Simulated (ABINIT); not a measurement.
HgS:

```
Hg S
1.0
     0.00000    2.79076    2.79076
     2.79076    0.00000    2.79076
     2.79076    2.79076    0.00000
Hg S
1 1
Cartesian
  0.0000 0.0000 0.0000
  2.7908 2.7908 2.7908
```

Measurements of this composition are mostly on another form, of space group No. 152.

Base run:

```yaml
Program: ABINIT 10.8.3 (patched build)
Functional: LDA-PZ
Potentials_or_basis: JTH PAW LDA v2.0
Cutoff: 544 eV
k_mesh: 8 × 8 × 8
Occupations: fermi-dirac, width 0.05 eV
Spin: no spin polarisation
```

Its results: band gap on the k mesh none (metal or under the smearing width); pressure -7.0 GPa.

Question: The run is repeated on the same cell with these changes: spin from no spin polarisation to spin-orbit coupling, no magnetisation. What comes out?

Answer: Band gap on the k mesh none (metal or under the smearing width); pressure -7.6 GPa.

Caveats: spin-orbit coupling is left out, which moves the levels of the heavy elements (some runs).

Wall time of the runs with 2 atoms in the input: LDA-PZ band structure, 68 s; LDA-PZ band structure with spin-orbit coupling, 6.3 min. They ran on one thread of Arm Neoverse V2. Launch command: `abinit run.abi > log 2>&1`. This isn't a like-for-like benchmark. The hosts were shared, so the times are rough.
